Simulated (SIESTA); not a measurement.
# SrNbO3: equation of state with LDA

Crystal: SrNbO3.

```
Nb Sr O
1.0
     4.06969    0.00000    0.00000
     0.00000    4.06969    0.00000
     0.00000    0.00000    4.06969
Nb Sr O
1 1 3
Direct
  0.00000 0.00000 0.00000
  0.50000 0.50000 0.50000
  0.50000 0.00000 0.00000
  0.00000 0.00000 0.50000
  0.00000 0.50000 0.00000
```

The cell comes from a database or a generator and needn't be the stable form of this composition.

| Item | Value |
| --- | --- |
| Program | SIESTA 5.4.2 |
| Task | equation of state |
| Functional | LDA |
| Potentials or basis | PseudoDojo 0.4 standard (LDA files) |
| Basis | DZP (energy shift 0.003 Ry; two zetas on semicore shells; d shell added on Sr) |
| Grid cutoff | 800 Ry |
| Energy shift | 0.003 Ry |
| k mesh | 5 × 5 × 5 |
| Occupations | fermi-dirac, width 0.05 eV |
| Spin | no spin polarisation |

The equilibrium volume is 12.95 Å³/atom and the bulk modulus is 198 GPa. The pressure derivative of the bulk modulus is 4.2.

Energy against volume, from the lowest point:
| volume (Å³/atom) | energy (meV/atom) |
| --- | --- |
| 12.672 | 3.88 |
| 12.942 | 0.00 |
| 13.211 | 3.19 |
| 13.481 | 12.51 |
| 13.750 | 27.47 |
| 14.020 | 47.52 |
| 14.290 | 72.01 |

All runs of the series together: 13 min on 1 thread of Arm Neoverse V1, on a shared host.

Caveat: the basis of atomic orbitals isn't converged, which shifts pressures, moduli and gaps.
